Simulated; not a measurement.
Input and command of a calculation (plane waves; scalar-relativistic PAW potentials unless the input names others):

```yaml
crystal:
  lattice:
    - [-2.0226209166, -2.0226209166, 0.0]
    - [2.0226209166, -2.0226209166, 0.0]
    - [0.0, 0.0, 15.1357254996]
  atoms:
    - { symbol: Al, position: [0.0, 0.0, 0.0668027572] }
    - { symbol: Al, position: [0.5, 0.5, 0.2004349982] }
    - { symbol: Al, position: [0.0, 0.0, 0.3340672391] }
    - { symbol: Al, position: [0.5, 0.5, 0.46769948] }
    - { symbol: Al, position: [0.0, 0.0, 0.601331721] }
    - { symbol: Al, position: [0.5, 0.5, 0.7349639619] }
    - { symbol: "N", position: [0.5, 0.5, 0.0668027572] }
    - { symbol: "N", position: [0.0, 0.0, 0.2004349982] }
    - { symbol: "N", position: [0.5, 0.5, 0.3340672391] }
    - { symbol: "N", position: [0.0, 0.0, 0.46769948] }
    - { symbol: "N", position: [0.5, 0.5, 0.601331721] }
    - { symbol: "N", position: [0.0, 0.0, 0.7349639619] }
basis:
  ecutwfc: 420
kpoints:
  mp_grid: { grid: [1, 1, 1] }
hamiltonian:
  xc: pbesol
scf:
  occupations: { method: gaussian, width: 0.05 }
  max_iter: 50
output:
  forces: true
  eigenvalues: true
  stress: true
```

```bash
dft run input.yaml --threads 2 --pin off --max-ram 5120MiB --backend cpu --events-out ev --progress --plain --runs-dir out
```

Abridged log:
```
Basis set: ecut = 420 eV, 2399 PW (Γ), exchange–correlation on 40×40×216 points (8 copies of the dense FFT grid, shifted against one another)
Bands: 36, of which v1, the nominal top of the filled ones, is band 24 counted from 1 (23 counted from 0)
Symmetry: 16 space group operations
k-points: 1
SCF iter   1: F=—  HF=-5399.194216 eV  |F-HF|=—  |Δ(HF+E_count)|=         —  Δρ=8.44e-2  dr2=5.28e0  ethr=1.77e-3  ⟨swp⟩=13.0  Hψ=268  notcnv=0
SCF iter   2: F=—  HF=-5397.913888 eV  |F-HF|=—  |Δ(HF+E_count)|=    1.28e0  Δρ=3.71e-2  dr2=1.01e0  ethr=1.77e-3  ⟨swp⟩=2.0  Hψ=71  notcnv=0  defer=6
SCF iter   3: F=—  HF=-5397.853733 eV  |F-HF|=—  |Δ(HF+E_count)|=   6.02e-2  Δρ=1.03e-2  dr2=9.30e-2  ethr=1.77e-3  ⟨swp⟩=3.0  Hψ=37  notcnv=0
automatic band count: iteration 3 solves 30 bands in place of 36: the levels show a gap, and the empty bands left out lie too high to hold charge; the band table lists the bands solved (type scf.n_extra_bands for more)
SCF iter   4: F=—  HF=-5397.880326 eV  |F-HF|=—  |Δ(HF+E_count)|=   2.66e-2  Δρ=2.55e-3  dr2=9.38e-3  ethr=1.94e-4  ⟨swp⟩=2.0  Hψ=56  notcnv=0  defer=2
SCF iter   5: F=—  HF=-5397.885022 eV  |F-HF|=—  |Δ(HF+E_count)|=   4.70e-3  Δρ=9.47e-4  dr2=1.55e-3  ethr=1.96e-5  ⟨swp⟩=2.0  Hψ=56  notcnv=0
automatic band count: iteration 5 solves 28 bands in place of 30: the levels show a gap, and the empty bands left out lie too high to hold charge; the band table lists the bands solved (type scf.n_extra_bands for more)
SCF iter   6: F=—  HF=-5397.885293 eV  |F-HF|=—  |Δ(HF+E_count)|=   2.71e-4  Δρ=6.36e-4  dr2=6.87e-4  ethr=3.24e-6  ⟨swp⟩=3.0  Hψ=53  notcnv=0
SCF iter   7: F=—  HF=-5397.885365 eV  |F-HF|=—  |Δ(HF+E_count)|=   7.24e-5  Δρ=1.50e-4  dr2=6.20e-5  ethr=1.43e-6  ⟨swp⟩=3.0  Hψ=71  notcnv=0
SCF iter   8: F=—  HF=-5397.883531 eV  |F-HF|=—  |Δ(HF+E_count)|=   1.83e-3  Δρ=5.56e-5  dr2=3.80e-6  ethr=1.29e-7  ⟨swp⟩=2.0  Hψ=52  notcnv=0
SCF iter   9: F=—  HF=-5397.883535 eV  |F-HF|=—  |Δ(HF+E_count)|=   3.83e-6  Δρ=3.02e-5  dr2=9.97e-7  ethr=7.91e-9  ⟨swp⟩=3.0  Hψ=51  notcnv=0
SCF iter  10: F=-5397.883535 eV  HF=-5397.883535 eV  |F-HF|=8.07e-8  |Δ(HF+E_count)|=   9.14e-8  Δρ=8.27e-6  dr2=9.03e-8  ethr=2.08e-10  ⟨swp⟩=6.0  Hψ=168  notcnv=0
SCF 1 converged in 10 iterations: F = -5397.883535 eV  dr2 = 9.03e-8
SCF converged after 10 iterations
Free energy (F): -5397.883535 eV
Harris-Foulkes:  -5397.883535 eV  (|F-HF|=8.07e-8)
Internal energy: -5397.883535 eV  (E = F + TS)
E sigma→0 (E₀):  -5397.883535 eV
Fermi energy:    9.972514 eV
--- Forces (eV/Å), atoms counted from 1 ---
  atom   1  Al     0.00000000     0.00000000    -1.25298277
  atom   2  Al     0.00000000     0.00000000    -0.65061444
  atom   3  Al     0.00000000     0.00000000    -0.07132723
  atom   4  Al     0.00000000     0.00000000     0.07132723
  atom   5  Al     0.00000000     0.00000000     0.65061444
  atom   6  Al     0.00000000     0.00000000     1.25298277
  atom   7  N      0.00000000     0.00000000     0.94827068
  atom   8  N      0.00000000     0.00000000     0.14013246
  atom   9  N      0.00000000     0.00000000     0.07354544
  atom  10  N      0.00000000     0.00000000    -0.07354544
  atom  11  N      0.00000000     0.00000000    -0.14013246
  atom  12  N      0.00000000     0.00000000    -0.94827068
--- Stress (GPa, compression-positive) ---
       43.003454       0.000000       0.000000
        0.000000      43.003454       0.000000
        0.000000       0.000000       7.378417
  P = ⅓ Tr σ = 31.1284 GPa (311.284 kbar)
```

Q: What is wrong with this input?

A: The fault is one k-point for a small cell (kpoints.mp_grid.grid: [8, 8, 2] → [1, 1, 1], the first being the value of the sound run). Setting it back cures it. The run converged all the same, with an energy at zero smearing 2.9 eV/atom above the reference's, pressure 31.13 GPa, largest force 1.253 eV/Å, gap on the mesh 2.83 eV, so convergence alone doesn't show that an input is right. A reference run from the same start on usual settings converged with pressure -4.91 GPa, largest force 0.931 eV/Å, gap on the mesh 2.51 eV.

Time: 0.52 s on 2 threads of Arm Neoverse V2, with other jobs on the host, peak memory 0.27 GiB.